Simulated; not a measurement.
Predict the output of the script below (the DFT code, driven from Python).

Script `terms_ga2se3.py`:
```python
"""Taking single terms out of the free energy of Ga2Se3."""

import dft as az

xtal = (
    az.Lattice.from_parameters(3.85745644, 11.66743092, 5.62345566, alpha=90, beta=90, gamma=90)
    .space_group(44, hermann_mauguin="Imm2")
    .atom("Ga", (0.5, 0.66009953, 0.50901808))
    .atom("Se", (0.0, 0.66120919, 0.23642511))
    .atom("Se", (0.0, 0.0, 0.2591136))
    .primitive()
)

calculation = (
    xtal.calculation()
    .kpoints(mesh=(4, 4, 4), shift=0.5)
    .occupations("Fixed")
    .mixing("anderson", preconditioner="kerker")
    .scf(tolerance=1e-05, max_iterations=200, lower_state_search="light")
)
with_term = calculation.functional("pbesol", dispersion="d3bjatm").basis(380).cutoff_correction(530).run(threads=1).report
without = calculation.functional("pbesol").basis(380).run(threads=1).report
finer = calculation.functional("pbesol").basis(530).run(threads=1).report
removed = az.free_energy_without(with_term, az.EnergyTerm.DISPERSION)
print(f"dispersion term            {with_term['components']['e_disp']:.5f} eV")
print(f"F less dispersion          {removed:.5f} eV, run without it {without['free_energy_ev']:.5f} eV")
print(f"F less smearing term       {az.free_energy_without(without, az.EnergyTerm.SMEARING):.5f} eV")
print(f"estimated gain to 530 eV   {with_term['cutoff_correction']['energy_ev']:.5f} eV, found {finer['free_energy_ev'] - without['free_energy_ev']:.5f} eV")
```

```console
$ python terms_ga2se3.py
DeckWarning: basis.ecutwfc = 380 eV is below the records' recommended 420 eV, and the density's cutoff is lower with it unless basis.ecutrho_ratio is high enough to keep the records' density cutoff: compare with a run at a higher cutoff
dispersion term            -1.25925 eV
F less dispersion          -23761.71684 eV, run without it -23761.71684 eV
F less smearing term       -23761.71684 eV
estimated gain to 530 eV   -0.00812 eV, found -0.00802 eV
```
(Warnings from the package without file and line.)

What to keep in mind:
- The settings weren't tested for convergence.
- The cutoff lies under the one recommended for these potentials in some of the runs.
- The structure comes from a database of computed cells and needn't be a stable or known phase.
- Run time: 20 s on 1 thread of Arm Neoverse V1 (shared host), peak memory 0.46 GiB.
